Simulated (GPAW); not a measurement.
The system is LaS.

```
CELL_PARAMETERS angstrom
0.00000 2.92700 2.92700
2.92700 0.00000 2.92700
2.92700 2.92700 0.00000
ATOMIC_POSITIONS crystal
La 0.00000 0.00000 0.00000
S 0.50000 0.50000 0.50000
```

- Program: GPAW 26.7.0
- Task: relaxation of cell and atoms
- Functional: PBE
- Dispersion: D3M(BJ)
- Potentials or basis: GPAW PAW data sets (gpaw-data 1.2.1)
- Cutoff: 800 eV
- Basis: pw
- k mesh: 8 × 8 × 8
- Occupations: fermi-dirac, width 0.05 eV
- Spin: no spin polarisation

At the start: pressure -13.3 GPa; volume 25.08 Å³/atom.

Where does the relaxation end?

Over 5 steps the energy falls by 176.2 meV/atom and the volume is 21.40 Å³/atom (-14.7 %); space group Fm-3m (No. 225, to 0.05 Å).

Step by step:
```csv
step,energy change (eV),largest force (eV/Å),pressure (GPa),volume (Å³)
1,0.0000,0.0000,-13.30,50.15
2,-0.1637,0.0000,-10.57,47.97
3,-0.3403,0.0000,3.43,41.65
4,-0.3521,0.0000,-0.47,42.96
5,-0.3523,0.0000,-0.02,42.80
```

Final structure:
```
CELL_PARAMETERS angstrom
0.00000 2.77630 2.77630
2.77630 0.00000 2.77630
2.77630 2.77630 0.00000
ATOMIC_POSITIONS crystal
La 0.00000 0.00000 0.00000
S 0.50000 0.50000 0.50000
```

Caveat: one-centre terms of the f shell are cut off; the real-space grid changes only in steps as the cell moves; pairwise dispersion overbinds metals, which lowers pressure and volume.

Cost: the GPAW run behind this (2 atoms in its input) took 2.3 min of wall time on one thread of Arm Neoverse V2. The host was shared with other jobs, which can slow a run.
